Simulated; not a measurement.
**Convergence of NiO₂ with the k-point mesh**

These are results of DFT PBE, scalar-relativistic, plane waves, PAW, not measurements.

```cif
data_structure
_symmetry_space_group_name_H-M 'P 1'
_symmetry_Int_Tables_number 1
_cell_length_a 2.8146
_cell_length_b 2.8146
_cell_length_c 4.8023
_cell_angle_alpha 106.851
_cell_angle_beta 106.851
_cell_angle_gamma 59.987
_cell_volume 31.04
loop_
_atom_site_label
_atom_site_type_symbol
_atom_site_fract_x
_atom_site_fract_y
_atom_site_fract_z
_atom_site_occupancy
Ni1 Ni 0.00000 0.00000 0.00000 1
O1 O 0.73800 0.73800 0.23100 1
O2 O 0.26200 0.26200 0.76900 1
```

```
plane-wave cutoff : 420 eV
occupation rule   : Gaussian smearing, 0.02 eV
spin treatment    : unpolarised
```

The atoms are held and the k-point mesh is swept. Energies are extrapolated to zero smearing and count from the reference run, 16×16×10. The cell isn't necessarily relaxed at this level. The meshes are Γ-centred. Pressure is positive in compression.

Times are rough; the reference took 64 s on 1 thread of Intel(R) Xeon(R) Processor @ 2.50GHz (Skylake/Cascade Lake) (shared host), peak memory 0.59 GiB.

Problem. One run gave ΔE = 1751 meV/atom and P = 4.09 GPa. Which k-point mesh did it use, of 1×1×1, 4×4×2, 6×6×4, 8×8×4, 10×10×6, 12×12×6, 12×12×8, 14×14×8?

Solution. 1×1×1. All runs:

| mesh | ΔE (meV/atom) | P (GPa) | largest change of a force component (eV/Å) | gap on mesh (eV) | irreducible points | wall time (s) |
| --- | --- | --- | --- | --- | --- | --- |
| 1×1×1 | 1751 | 4.09 | 1.679 | 1.865 | 1 | 1.4 |
| 4×4×2 | 5.25 | -9.83 | 0.047 | 0.852 | 14 | 1.9 |
| 6×6×4 | 0.01 | -10.00 | 0.005 | 0.887 | 47 | 4.1 |
| 8×8×4 | 0.03 | -9.99 | 0.001 | 0.780 | 78 | 6.2 |
| 10×10×6 | 0.00 | -9.99 | 0.000 | 0.802 | 172 | 13 |
| 12×12×6 | -0.01 | -10.00 | 0.000 | 0.753 | 242 | 25 |
| 12×12×8 | -0.01 | -10.00 | 0.000 | 0.753 | 320 | 24 |
| 14×14×8 | -0.01 | -9.99 | 0.000 | 0.764 | 429 | 32 |
| 16×16×10 | 0.00 | -9.99 | 0.000 | 0.761 | 690 | 64 |